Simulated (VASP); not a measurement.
# RbIO3 (R3m) in VASP: a series of runs, part 2 of 2

VASP 6.6.1.

## 4. Electrostatic potential, BLYP+D3 (cell strained at random at fixed volume)

INCAR reads:

```
SYSTEM = RbIO3
PREC = Accurate
ENCUT = 520
EDIFF = 1E-6
ISMEAR = 0
SIGMA = 0.01
LREAL = .False.
LASPH = .True.
NELM = 60
ALGO = Fast
ISIF = 2
LWAVE = .False.
LCHARG = .True.
GGA = B5
ALDAX = 1.0
AGGAX = 1.0
AGGAC = 1.0
ALDAC = 0.0
IVDW = 11
VDW_S6 = 1.0
VDW_S8 = 1.682
VDW_SR = 1.094
VDW_SR8 = 1.0
LVHAR = .True.
NBANDS = 41
```

KPOINTS reads:

```
Automatic mesh
0
Gamma
  6 6 6
  0 0 0
```

POSCAR reads:

```
RbIO3
1.0
    3.1680800000      1.8142020000      2.6014340000
   -3.2044370000      1.8135350000      2.6461010000
   -0.0187560000     -3.6809490000      2.6611170000
I Rb O
1 1 3
Direct
    0.0010502000      0.0010502000      0.0010502000
    0.5156429500      0.5156429500      0.5156429500
    0.6019416700      0.0365325900      0.0365325900
    0.0365325900      0.0365325900      0.6019416700
    0.0365325900      0.6019416700      0.0365325900
```

Potentials or basis: VASP PAW PBE potentials, release 54 (I, Rb_sv, O).

Launch:

```
$ cat potpaw_PBE.54/I/POTCAR potpaw_PBE.54/Rb_sv/POTCAR potpaw_PBE.54/O/POTCAR > POTCAR
$ mpirun -np 1 vasp_std > vasp.out
```

Wall time 4.3 min (1 thread of Intel Xeon Platinum 8559C (Emerald Rapids), shared host); peak memory 0.45 GiB.

It converged, with:

```
Free energy                : -22.4195 eV
Pressure                   : 6.6 GPa
Largest force              : 1.408 eV/Å
Band gap on the k mesh     : 2.79 eV, direct
Dispersion energy per atom : -0.383 eV
```

Forces in eV/Å, atoms in the order of the input:
```
I    0.432  0.316  1.302
Rb   0.000  0.000  0.010
O   -1.012 -0.610 -0.616
O   -0.032  0.710 -0.332
O    0.612 -0.417 -0.364
```

Stress tensor (GPa, compression positive):
```
7.48 0.44 0.92
0.44 7.17 0.74
0.92 0.74 5.07
```

Levels at points of the mesh, in eV from the valence-band top:
| k point | band 15 | band 16 | band 17 | band 18 | band 19 | band 20 |
| --- | --- | --- | --- | --- | --- | --- |
| (0.00, 0.00, 0.00) | -1.23 | -1.20 | -1.06 | 5.63 | 6.76 | 6.97 |
| (0.50, 0.00, 0.00) | -1.30 | -1.11 | -1.04 | 4.38 | 6.30 | 6.76 |
| (0.00, 0.50, 0.00) | -1.34 | -1.09 | -1.03 | 4.28 | 6.45 | 6.80 |
| (0.50, 0.50, 0.00) | -1.27 | -0.71 | -0.47 | 3.52 | 4.17 | 6.26 |
| (0.00, 0.00, 0.50) | -1.35 | -1.09 | -1.02 | 4.26 | 6.50 | 6.79 |
| (0.50, 0.00, 0.50) | -1.27 | -0.70 | -0.47 | 3.49 | 4.21 | 6.27 |
| (0.00, 0.50, 0.50) | -1.30 | -0.68 | -0.49 | 3.44 | 4.23 | 6.40 |
| (0.50, 0.50, 0.50) | -0.94 | -0.57 | 0.00 | 2.79 | 2.93 | 4.36 |

Caveat: the PAW data sets were made with another functional, which shifts forces and pressure a little; spin-orbit coupling is left out, which moves the levels of the heavy elements. A k mesh can miss the band edges.

## 5. Single point, SCAN+D4

run.py reads:

```python
from ase.calculators.vasp import Vasp
from ase.dft.bandgap import bandgap
from ase.io import read

atoms = read('POSCAR')
calc = Vasp(
    directory='calc',
    xc='scan',
    pp='PBE',
    setups='recommended',
    prec='Accurate',
    encut=520,
    ediff=1e-06,
    ismear=0,
    sigma=0.01,
    lreal=False,
    lasph=True,
    nelm=80,
    algo='Normal',
    isif=2,
    lwave=False,
    lcharg=True,
    lmixtau=True,
    ivdw=13,
    lelf=True,
    lvhar=True,
    kpts=[6, 6, 6],
    gamma=True,
    nbands=25,
)
atoms.calc = calc

print('energy (eV):', atoms.get_potential_energy())
print('free energy (eV):', atoms.get_potential_energy(force_consistent=True))
print('forces (eV/A):')
print(atoms.get_forces())
print('stress (eV/A^3, Voigt):', atoms.get_stress())
print('Fermi level (eV):', calc.get_fermi_level())
gap, top, bottom = bandgap(calc)
print('band gap (eV):', gap, 'from (spin, k, band)', top, 'to', bottom)
```

POSCAR, as its differences from that of step 4:

```diff
@@ -2,5 +2,5 @@
 1.0
-    3.1680800000      1.8142020000      2.6014340000
-   -3.2044370000      1.8135350000      2.6461010000
-   -0.0187560000     -3.6809490000      2.6611170000
+    3.1877289266      1.8404361539      2.6221107206
+   -3.1877289266      1.8404361539      2.6221107206
+    0.0000000000     -3.6808723078      2.6221107206
 I Rb O
```

Potentials or basis: VASP PAW PBE potentials, release 64 (I, Rb_sv, O).

Launch:

```
$ python run.py
```

Output:

```text
energy (eV): -81.69432262
free energy (eV): -81.69432262
forces (eV/A):
[[ 0.         -0.          0.38878017]
 [ 0.         -0.         -0.02952366]
 [-0.15670406 -0.09047313 -0.11975217]
 [ 0.          0.18094626 -0.11975217]
 [ 0.15670406 -0.09047313 -0.11975217]]
stress (eV/A^3, Voigt): [ 0.000166    0.000166    0.00124258 -0.         -0.         -0.        ]
Fermi level (eV): 1.46647478
band gap (eV): 3.0453 from (spin, k, band) (0, np.int64(31), np.int64(16)) to (0, np.int64(31), np.int64(17))
```

OUTCAR:

```text
ENCUT = 520.000000
   EDIFF = 1.00e-06
   METAGGA = SCAN
   PREC = Accurate
   ISIF = 2
   ISMEAR = 0
   NELM = 80
   IVDW = 13
   LASPH = .TRUE.
   LREAL = .FALSE.

 ion  position               nearest neighbor table
   1  0.001  0.001  0.001-   3 1.82   5 1.82   4 1.82   5 2.73   3 2.73   4 2.73   2 3.82   2 3.87
[... 893 lines left out ...]

 VOLUME and BASIS-vectors are now :
 -----------------------------------------------------------------------------
  energy-cutoff  :      520.00
  volume of cell :       92.30
      direct lattice vectors                 reciprocal lattice vectors
     3.187728927  1.840436154  2.622110721     0.156851480  0.090558244  0.127124050
    -3.187728927  1.840436154  2.622110721    -0.156851480  0.090558244  0.127124050
     0.000000000 -3.680872308  2.622110721     0.000000000 -0.181116488  0.127124050

 POSITION                                       TOTAL-FORCE (eV/Angst)
 -----------------------------------------------------------------------------------
      0.00000      0.00000      0.00826         0.000000     -0.000000      0.388780
      0.00000      0.00000      4.05622         0.000000     -0.000000     -0.029524
      1.80237      1.04060      1.76994        -0.156704     -0.090473     -0.119752
      0.00000     -2.08120      1.76994         0.000000      0.180946     -0.119752
     -1.80237      1.04060      1.76994         0.156704     -0.090473     -0.119752
 -----------------------------------------------------------------------------------
    total drift:                               -0.000000      0.000001      0.008306

  FREE ENERGIE OF THE ION-ELECTRON SYSTEM (eV)
  ---------------------------------------------------
  free  energy   TOTEN  =       -81.6943226173 eV

  energy  without entropy=      -81.6943226173  energy(sigma->0) =      -81.69432262
```

INCAR:

```text
ENCUT = 520.000000
SIGMA = 0.010000
EDIFF = 1.00e-06
ALGO = Normal
METAGGA = SCAN
PREC = Accurate
ISIF = 2
ISMEAR = 0
NBANDS = 25
NELM = 80
IVDW = 13
LASPH = .TRUE.
LCHARG = .TRUE.
LELF = .TRUE.
LVHAR = .TRUE.
LWAVE = .FALSE.
LMIXTAU = .TRUE.
LREAL = .FALSE.
```

Wall time 3.8 min (1 thread of Intel Xeon Platinum 8559C (Emerald Rapids), shared host); peak memory 0.26 GiB.

What came out:

```
Free energy                : -81.6943 eV
Pressure                   : -0.1 GPa
Largest force              : 0.389 eV/Å
Band gap on the k mesh     : 3.05 eV, direct
Dispersion energy per atom : -0.049 eV
```

Forces on the atoms (eV/Å):
```
I    0.000  0.000  0.389
Rb   0.000  0.000 -0.030
O   -0.157 -0.090 -0.120
O    0.000  0.181 -0.120
O    0.157 -0.090 -0.120
```

Caveat: the PAW data sets were made with another functional, which shifts forces and pressure a little; spin-orbit coupling is left out, which moves the levels of the heavy elements. SCAN opens gaps a little over a GGA but as a rule still falls short of measured ones.

## 6. The runs side by side

| task | level | potentials or basis | cell | smearing | other keys | gap on the mesh (eV) | pressure (GPa) | largest force (eV/Å) |
| --- | --- | --- | --- | --- | --- | --- | --- | --- |
| single point | PBE | VASP PAW PBE potentials, release 54 (I, Rb_sv, O) | as given | gaussian 0.1 eV | - | 2.82 | 3.8 | 0.89 |
| single point | PBE | VASP PAW PBE potentials, release 54 (O, I, Rb_sv) | as given | gaussian 0.1 eV | - | 2.82 | 3.7 | 0.89 |
| electrostatic potential | BLYP+D3 | VASP PAW PBE potentials, release 54 (I, Rb_sv, O) | cell strained at random at fixed volume | gaussian 0.01 eV | NBANDS = 41 | 2.79 | 6.6 | 1.41 |
| single point | SCAN+D4 | VASP PAW PBE potentials, release 64 (I, Rb_sv, O) | as given | gaussian 0.01 eV | - | 3.05 | -0.1 | 0.39 |

Alike in all rows: no spin polarisation; k mesh 6 × 6 × 6; cutoff (eV) 520.

Caveats: spin-orbit coupling is left out, which moves the levels of the heavy elements; the PAW data sets were made with another functional, which shifts forces and pressure a little (some runs).

Total energies depend on the potentials used, so only differences within one code and one set of settings carry meaning.
